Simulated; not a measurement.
# SiGe (F-43m), stationary points along a deformation path

Theory: DFT PBEsol, scalar-relativistic, plane waves, PAW. Cutoff 420 eV, Γ-centred 12×12×12 k-points, Gaussian smearing of 0.05 eV. No spin polarisation. Energies are free energies at this smearing, counted from the undisturbed cell; pressure is positive in compression.

The undisturbed cell (as given, not relaxed at this level; it stands at -0.1 GPa, and it needn't be the usual structure):

```
Si Ge
1.0
     0.00000    2.77146    2.77146
     2.77146    0.00000    2.77146
     2.77146    2.77146    0.00000
Si Ge
1 1
Direct
  0.00000 0.00000 0.00000
  0.75000 0.75000 0.75000
```

At fixed volume and fractional coordinates, lengths along (0.000, 0.000, 1.000) are scaled against those across it; ρ is that ratio over its starting value. V = 21.288 Å³/atom. Δσ is the stress along the axis less the mean stress across it (compression positive).

```csv
ρ,ΔE (meV/atom),Δσ (GPa),space group
0.650,309.1,9.88,I-4m2
0.707,236.9,9.63,I-4m2
0.780,148.4,9.85,I-4m2
0.850,75.8,8.92,I-4m2
0.920,23.4,5.90,I-4m2
1.000,0.0,0.00,F-43m
1.100,38.1,-9.38,I-4m2
1.200,146.4,-18.50,I-4m2
1.300,300.8,-23.63,I-4m2
1.414,463.5,-18.48,I-4m2
1.500,544.8,-11.96,I-4m2
```

Question: How does the stress give the slope of the energy, and where is the energy stationary?

Answer: Along the path d ln(length) is 2/3 d ln ρ on the axis and −1/3 d ln ρ across it, so dE/d ln ρ = −(2/3) V Δσ: the energy falls with ρ where Δσ is positive. Δσ vanishes or changes sign at ρ = 1.000 (F-43m), a minimum at 0.0 meV/atom. Pairs of stationary points between two samples would go unseen, and could change a minimum read from distant neighbours into a maximum. At ρ = 1.000 the cell is cubic, where symmetry alone makes the stress isotropic and the slope zero.

Question: Which shear constant sets the curvature at ρ = 1?

Answer: For a cubic crystal E/V = (2/3) C (ln ρ)² with C = C′ = (C11 − C12)/2, so Δσ = −2C ln ρ. The parabola of Δσ against ln ρ through ρ = 0.920, 1 and 1.100 gives C ≈ 42 GPa with the ions clamped, rough because the steps are large.

Question: Integrate that slope from ρ = 1 to 0.780 by the trapezoid rule.

Answer: With V/N in Å³ and 1 eV/Å³ = 160.2 GPa the slopes at ρ = 1.000, 0.920, 0.850, 0.780 are 0, -522, -790, -872 meV/atom per unit of ln ρ. The steps add 21.8 + 51.9 + 71.4 = 145.1 meV/atom, against 148.4 from the energies; the trapezoid rule misses the curvature of the slope within each step.

The gap closes along the scan, which can put kinks into the curve.

Cost: 11 of the runs behind this (PBEsol single point; inputs of 2 atoms) needed 3.8 to 8.8 s of wall time each (median 8 s), on one thread (processor not recorded). The program was a development build.
